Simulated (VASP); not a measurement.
# AlCu (Pm-3m) in VASP: notebook

The runs below take AlCu through single point, with r2SCAN.

Program: VASP 6.6.1. These are calculated values, not measurements. Logs are shortened: lines on timing, memory, paths and dates and some standing lists are left out, and cuts for length are marked.

**1. Starting point**

Symmetry: Pm-3m, No. 221, cubic system. Conventional cell: a = 2.998 Å, b = 2.998 Å, c = 2.998 Å, α = 90.00°, β = 90.00°, γ = 90.00°. Cu (site symmetry m-3m) has 8 Al at 2.60 Å as nearest neighbours. Al (site symmetry m-3m) is surrounded by 8 Cu at 2.60 Å.

The cell comes from a database or a generator and needn't be the stable form of this composition.

**2. Single point, r2SCAN**

File INCAR:

```
PREC = Accurate
ENCUT = 400
EDIFF = 1E-6
ISMEAR = -1
SIGMA = 0.1
LREAL = False
LASPH = True
NELM = 100
ALGO = Normal
ISIF = 2
LWAVE = False
LCHARG = False
METAGGA = R2SCAN
LMIXTAU = True
ADDGRID = False
```

File KPOINTS:

```
Automatic mesh
0
Gamma
  10 10 10
```

File POSCAR:

```
AlCu
1.0
    2.9975090000      0.0000000000      0.0000000000
    0.0000000000      2.9975090000      0.0000000000
    0.0000000000      0.0000000000      2.9975090000
Cu Al
1 1
Direct
    0.5000000000      0.5000000000      0.5000000000
    0.0000000000      0.0000000000      0.0000000000
```

Potentials or basis: VASP PAW PBE potentials, release 64 (Cu, Al).

On the command line:

```sh
> cat potpaw_PBE.64/Cu/POTCAR potpaw_PBE.64/Al/POTCAR > POTCAR
> mpirun -np 1 vasp_std > vasp.out
```

OUTCAR:

```text
PREC = Accurate
   ENCUT = 400
   EDIFF = 1E-6
   ISMEAR = -1
   LREAL = False
   LASPH = True
   NELM = 100
   ISIF = 2
   METAGGA = R2SCAN

 Found     56 irreducible k-points:

 Following reciprocal coordinates:
            Coordinates               Weight
  0.000000  0.000000  0.000000      1.000000
  0.100000  0.000000  0.000000      6.000000
  0.200000  0.000000  0.000000      6.000000
  0.300000  0.000000  0.000000      6.000000
  0.400000  0.000000  0.000000      6.000000
  0.500000  0.000000  0.000000      3.000000
   k-points           NKPTS =     56   k-points in BZ     NKDIM =     56   number of bands    NBANDS=     11
   number of dos      NEDOS =    301   number of ions     NIONS =      2
   total plane-waves  NPLWV =   8000
   dimension x,y,z NGX =    20 NGY =   20 NGZ =   20
   dimension x,y,z NGXF=    40 NGYF=   40 NGZF=   40
   ions per type =               1   1
   NGX,Y,Z   is equivalent  to a cutoff of  11.09, 11.09, 11.09 a.u.
   NGXF,Y,Z  is equivalent  to a cutoff of  22.18, 22.18, 22.18 a.u.
 SYSTEM =  unknown system
   PREC   = accura    normal or accurate (medium, high low for compatibility)
   ISTART =      0    job   : 0-new  1-cont  2-samecut
   ICHARG =      2    charge: 1-file 2-atom 10-const
   ISPIN  =      1    spin polarized calculation?
   LNONCOLLINEAR =      F non collinear calculations
   LSORBIT =      F    spin-orbit coupling
   LASPH  =      T    aspherical Exc in radial PAW
   ENCUT  =  400.0 eV  29.40 Ry    5.42 a.u.   4.89  4.89  4.89*2*pi/ulx,y,z
   NELM   =    100;   NELMIN=  2; NELMDL= -5     # of ELM steps
   EDIFF  = 0.1E-05   stopping-criterion for ELM
   LREAL  =      F    real-space projection
   EDIFFG = 0.1E-04   stopping-criterion for IOM
   NSW    =      0    number of steps for IOM
   IBRION =     -1    ionic relax: 0-MD 1-quasi-New 2-CG
   NFREE  =      0    steps in history (QN), initial steepest desc. (CG)
   ISIF   =      2    stress and relaxation
   ISYM   =      2    0-nonsym 1-usesym 2-fastsym
   POTIM  = 0.5000    time-step for ionic-motion
   TEBEG  =    0.0;   TEEND  =   0.0 temperature during run
   PSTRESS=    0.0 pullay stress
   NELECT =      14.0000    total number of electrons
   NUPDOWN=      -1.0000    fix difference up-down
   EMIN   =  10.00;   EMAX   =-10.00  energy-range for DOS
   EFERMI =   0.00;   METHOD = LEGACY
   ISMEAR =    -1;   SIGMA  =   0.10  broadening in eV -4-tet -1-fermi 0-gaus
   EFERMI_NEDOS =   21; number of points for ismear=-14 and -15
   IALGO  =     38    algorithm
   IMIX   =      4    mixing-type and parameters
     AMIX     =   0.40;   BMIX     =  1.00
     AMIX_MAG =   1.60;   BMIX_MAG =  1.00
  volume/ion in A,a.u.               =      13.47        90.88
  Fermi-wavevector in a.u.,A,eV,Ry     =   1.316306  2.487459 23.574307  1.732663
  Thomas-Fermi vector in A             =   2.446428
   LORBIT       =      0    0 simple, 1 ext, 2 COOP (PROOUT), +10 PAW based schemes
   METAGGA = R2SCAN    functional components
   LHFCALC =     F    Hartree Fock is set to
   AEXX    =    0.0000 exact exchange contribution
   IVDW    =     0    specifies the selected vdW correction
   LEPSILON=     F    determine dielectric tensor
   LRPA    =     F    only Hartree local field effects (RPA)
 non-spin polarized calculation
  energy-cutoff  :      400.00
  volume of cell :       26.93
 maximum number of plane-waves:       500
 NGX is ok and might be reduce to    20
   NGX =  9   NGY =  9   NGZ =  9

 number of electron      13.9999950 magnetization

 Free energy of the ion-electron system (eV)
  ---------------------------------------------------
  ext. energy  EPLUGINS =         0.00000000
  ---------------------------------------------------
  free energy    TOTEN  =       -17.87615668 eV

  energy without entropy =      -17.84609772  energy(sigma->0) =      -17.86112720

 E-fermi :   9.0755     XC(G=0): -12.4250

 val. band max:        9.0674139055   @ k =   0.2000   0.2000   0.0000
 cond. band min:       9.1241303534   @ k =   0.3000   0.3000   0.3000
 fundamental gap:      0.0567164479
 Fermi energy:         9.0754959790

 k-point     1 :       0.0000    0.0000    0.0000
  band No.  band energies     occupation
      1      -3.0991      2.00000
      2       3.9049      2.00000
      3       3.9049      2.00000
      4       4.9960      2.00000
      5       4.9960      2.00000
      6       4.9960      2.00000
      7      13.1229      0.00000
      8      13.1229      0.00000
      9      13.1229      0.00000
     10      15.4828      0.00000
     11      15.4828      0.00000

 k-point     2 :       0.1000    0.0000    0.0000
  band No.  band energies     occupation
      1      -2.9207      2.00000
      2       3.9085      2.00000
      3       3.9311      2.00000
      4       4.9482      2.00000
      5       4.9482      2.00000
      6       5.0009      2.00000
      7      11.3232      0.00000
      8      13.3367      0.00000
      9      13.3367      0.00000
     10      15.5501      0.00000
     11      16.9754      0.00000

 k-point     3 :       0.2000    0.0000    0.0000
  band No.  band energies     occupation
      1      -2.3898      2.00000
      2       3.8658      2.00000
      3       4.0009      2.00000
      4       4.8286      2.00000
      5       4.8286      2.00000
      6       5.0144      2.00000
      7       8.9066      1.68806
      8      13.9564      0.00000
      9      13.9564      0.00000
     10      15.7464      0.00000
     11      18.3545      0.00000

 k-point     4 :       0.3000    0.0000    0.0000
  band No.  band energies     occupation
      1      -1.5196      2.00000
      2       3.5462      2.00000
      3       4.0888      2.00000
      4       4.6898      2.00000
      5       4.6898      2.00000
      6       5.0312      2.00000
      7       6.9526      2.00000
      8      14.9326      0.00000
      9      14.9326      0.00000
     10      16.0448      0.00000
     11      19.3614      0.00000

 k-point     5 :       0.4000    0.0000    0.0000
  band No.  band energies     occupation
      1      -0.3393      2.00000
      2       2.5481      2.00000
      3       4.1610      2.00000
      4       4.5842      2.00000
      5       4.5842      2.00000
      6       5.0448      2.00000
      7       5.9416      2.00000
      8      16.2125      0.00000
      9      16.2125      0.00000
     10      16.3565      0.00000
     11      19.6705      0.00000

 k-point     6 :       0.5000    0.0000    0.0000
  band No.  band energies     occupation
      1       1.0708      2.00000
      2       1.0960      2.00000
      3       4.1889      2.00000
      4       4.5452      2.00000
      5       4.5452      2.00000
      6       5.0501      2.00000
      7       5.7113      2.00000
      8      16.5016      0.00000
      9      17.5184      0.00000
     10      17.5184      0.00000
     11      18.1012      0.00000

 [... further k-points ...]

------------------------ aborting loop because EDIFF is reached ----------------------------------------

  FORCE on cell =-STRESS in cart. coord.  units (eV):
  Direction    XX          YY          ZZ          XY          YZ          ZX
  --------------------------------------------------------------------------------------
  -------------------------------------------------------------------------------------
  Total       -0.8293586     -0.8293586     -0.8293586      0.0000000      0.0000000      0.0000000
  in kB      -49.3368536    -49.3368536    -49.3368536      0.0000000      0.0000000      0.0000000
  external PRESSURE =     -49.3368536 kB  Pullay stress =       0.0000000 kB

 VOLUME and BASIS-vectors are now :
 -----------------------------------------------------------------------------
  energy-cutoff  :      400.00
  volume of cell :       26.93
      direct lattice vectors                 reciprocal lattice vectors
     2.997509000  0.000000000  0.000000000     0.333610341  0.000000000  0.000000000
     0.000000000  2.997509000  0.000000000     0.000000000  0.333610341  0.000000000
     0.000000000  0.000000000  2.997509000     0.000000000  0.000000000  0.333610341

 POSITION                                       TOTAL-FORCE (eV/Angst)
 -----------------------------------------------------------------------------------
      1.49875      1.49875      1.49875         0.000000      0.000000      0.000000
      0.00000      0.00000      0.00000         0.000000      0.000000      0.000000
 -----------------------------------------------------------------------------------
    total drift:                               -0.000000      0.000000     -0.000000

  FREE ENERGIE OF THE ION-ELECTRON SYSTEM (eV)
  ---------------------------------------------------
  free  energy   TOTEN  =       -17.8761566827 eV

  energy  without entropy=      -17.8460977172  energy(sigma->0) =      -17.86112720
```

It took 25 s on 1 thread of Intel Xeon 6975P-C (Granite Rapids), shared host; peak memory 0.13 GiB.

The run converged, but some of its settings lie outside the range that counts as converged, so its numbers aren't taken as properties of the crystal.

Results:

* Free energy: -17.8762 eV
* Pressure: -4.9 GPa
* Band gap on the k mesh: none (metal or under the smearing width)

Caveat: the PAW data sets were made with another functional, which shifts forces and pressure a little.

**3. Single point, r2SCAN**

INCAR: that of step 2 with these lines changed.

```diff
@@ -1,3 +1,3 @@
 PREC = Accurate
-ENCUT = 400
+ENCUT = 650
 EDIFF = 1E-6
```

File KPOINTS:

```
Automatic mesh
0
Gamma
  8 8 8
```

POSCAR is that of step 2.

Potentials or basis: VASP PAW PBE potentials, release 64 (Cu, Al).

On the command line:

```sh
> cat potpaw_PBE.64/Cu/POTCAR potpaw_PBE.64/Al/POTCAR > POTCAR
> mpirun -np 1 vasp_std > vasp.out
```

Run time: 34 s. Hardware: 1 thread of Intel Xeon 6975P-C (Granite Rapids), shared host; peak memory 0.16 GiB.

The run converged, but some of its settings lie outside the range that counts as converged, so its numbers aren't taken as properties of the crystal.

What came out:

| Property | Result |
| --- | --- |
| Free energy | -17.8982 eV |
| Pressure | -4.7 GPa |
| Band gap on the k mesh | none (metal or under the smearing width) |

Caveat: the PAW data sets were made with another functional, which shifts forces and pressure a little.

**4. Single point, r2SCAN**

INCAR: that of step 3 with these lines changed.

```diff
@@ -1,3 +1,3 @@
 PREC = Accurate
-ENCUT = 650
+ENCUT = 220
 EDIFF = 1E-6
```

File KPOINTS:

```
Automatic mesh
0
Gamma
  14 14 14
```

POSCAR is that of step 3.

Potentials or basis: VASP PAW PBE potentials, release 64 (Cu, Al).

On the command line:

```sh
> cat potpaw_PBE.64/Cu/POTCAR potpaw_PBE.64/Al/POTCAR > POTCAR
> mpirun -np 1 vasp_std > vasp.out
```

OUTCAR:

```text
PREC = Accurate
   ENCUT = 220
   EDIFF = 1E-6
   ISMEAR = -1
   LREAL = False
   LASPH = True
   NELM = 100
   ISIF = 2
   METAGGA = R2SCAN

 Found    120 irreducible k-points:

 Following reciprocal coordinates:
            Coordinates               Weight
  0.000000  0.000000  0.000000      1.000000
  0.071429  0.000000  0.000000      6.000000
  0.142857  0.000000  0.000000      6.000000
  0.214286  0.000000  0.000000      6.000000
  0.285714  0.000000  0.000000      6.000000
[... 162 lines left out ...]

  FORCE on cell =-STRESS in cart. coord.  units (eV):
  Direction    XX          YY          ZZ          XY          YZ          ZX
  --------------------------------------------------------------------------------------
  -------------------------------------------------------------------------------------
  Total      -11.1969799    -11.1969799    -11.1969799      0.0000000     -0.0000000     -0.0000000
  in kB     -666.0855201   -666.0855201   -666.0855201      0.0000000     -0.0000000     -0.0000000
  external PRESSURE =    -666.0855201 kB  Pullay stress =       0.0000000 kB

 VOLUME and BASIS-vectors are now :
 -----------------------------------------------------------------------------
  energy-cutoff  :      220.00
  volume of cell :       26.93
      direct lattice vectors                 reciprocal lattice vectors
     2.997509000  0.000000000  0.000000000     0.333610341  0.000000000  0.000000000
     0.000000000  2.997509000  0.000000000     0.000000000  0.333610341  0.000000000
     0.000000000  0.000000000  2.997509000     0.000000000  0.000000000  0.333610341

 POSITION                                       TOTAL-FORCE (eV/Angst)
 -----------------------------------------------------------------------------------
      1.49875      1.49875      1.49875         0.000000      0.000000      0.000000
      0.00000      0.00000      0.00000         0.000000      0.000000      0.000000
 -----------------------------------------------------------------------------------
    total drift:                                0.000000      0.000000      0.000000

  FREE ENERGIE OF THE ION-ELECTRON SYSTEM (eV)
  ---------------------------------------------------
  free  energy   TOTEN  =       -17.1963958316 eV

  energy  without entropy=      -17.1738543088  energy(sigma->0) =      -17.18512507
```

stdout:

```text
POSCAR found type information on POSCAR CuAl
 POSCAR found :  2 types and       2 ions
 scaLAPACK will be used
 -----------------------------------------------------------------------------
|                                                                             |
|                                                                             |
|     You enforced a specific xc type in the INCAR file but a different       |
|     I HOPE YOU KNOW WHAT YOU ARE DOING!                                     |
|                                                                             |
 -----------------------------------------------------------------------------

 LDA part: xc-table for (None), standard interpolation
 POSCAR, INCAR and KPOINTS ok, starting setup
 FFT: planning ... GRIDC
 FFT: planning ... GRID_SOFT
 FFT: planning ... GRID
 WAVECAR not read
 entering main loop
```

It took 18 s on 1 thread of Intel Xeon 6975P-C (Granite Rapids), shared host; peak memory 0.11 GiB.

The run converged, but a check on its numbers failed (symmetry, net force, bounds or a known fault of this set-up), so they aren't taken as properties of the crystal.

Caveat: the cutoff lies under the usual one of these potentials, so the numbers hold a large basis-set error; the pressure on the cell as given is tens of GPa; the PAW data sets were made with another functional, which shifts forces and pressure a little.

**5. Single point, r2SCAN**

INCAR: that of step 4 with these lines changed.

```diff
@@ -1,3 +1,3 @@
 PREC = Accurate
-ENCUT = 220
+ENCUT = 460
 EDIFF = 1E-6
```

File KPOINTS:

```
Automatic mesh
0
Gamma
  10 10 10
```

POSCAR is that of step 4.

On the command line:

```sh
> cat potpaw_PBE.64/Cu/POTCAR potpaw_PBE.64/Al/POTCAR > POTCAR
> mpirun -np 1 vasp_std > vasp.out
```

It took 30 s on 1 thread of Intel Xeon 6975P-C (Granite Rapids), shared host; peak memory 0.13 GiB.

These settings aren't checked as converged: the numbers below hold their error.

What came out:

```yaml
Free_energy: -17.8761 eV
Pressure: -4.7 GPa
Band_gap_on_the_k_mesh: none (metal or under the smearing width)
```

Caveat: the PAW data sets were made with another functional, which shifts forces and pressure a little.
